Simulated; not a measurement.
The system is KNiF3.

```
CELL_PARAMETERS angstrom
4.00000 0.00000 0.00000
0.00000 4.00000 0.00000
0.00000 0.00000 4.00000
ATOMIC_POSITIONS crystal
Ni 0.50000 0.50000 0.50000
K 0.00000 0.00000 0.00000
F 0.50000 0.00000 0.50000
F 0.00000 0.50000 0.50000
F 0.50000 0.50000 0.00000
```

Base run:

| Item | Value |
| --- | --- |
| Program | unnamed code |
| Functional | PBEsol |
| Potentials or basis | built-in PAW |
| Cutoff | 420 eV (not typed: the program's choice for these potentials) |
| k mesh | 7 × 7 × 7 |
| Occupations | fermi-dirac, width 0.05 eV |
| Spin | collinear spin, ferromagnetic start |
| Starting moments | [2.5, 0.0, 0.0, 0.0, 0.0] μB |

Its results: band gap on the k mesh 0.55 eV, indirect (least direct gap 0.84 eV); pressure 0.1 GPa.

After a change of settings the same cell gave: band gap on the k mesh none (metal or under the smearing width); pressure -3.1 GPa. Which change was it?
A. spin from collinear spin, ferromagnetic start to no spin polarisation
B. moments at the start from [2.5, 0.0, 0.0, 0.0, 0.0] to [1.0, 0.0, 0.0, 0.0, 0.0]
C. spin from collinear spin, ferromagnetic start to collinear spin, random start; moments at the start from [2.5, 0.0, 0.0, 0.0, 0.0] to [-0.61, 0.0, 0.0, 0.0, 0.0]

A.

Caveats: the PAW data sets come from PBE, with cores solved anew for the run's functional, which leaves a small shift of forces and pressure; odd divisions of the mesh miss points on the zone boundary, where band edges often lie, so the gap on the mesh can be too wide (some runs); a cell with one magnetic atom can't hold antiferromagnetic order, which such compounds often take (some runs); semilocal functionals often make such compounds metallic where correlation or magnetic order opens a gap, which also shifts bond lengths (some runs).

Time and hardware: 4 timed runs behind this (PBEsol single point; inputs of 5 atoms) took 2 to 21 s of wall time each, on 2 threads of Arm Neoverse V1. Launch command: `dft run input.yaml --threads 2 --pin off --max-ram 5632MiB --backend cpu --events-out ev --progress --plain --runs-dir out`. The hosts were shared, and the program was a development build.
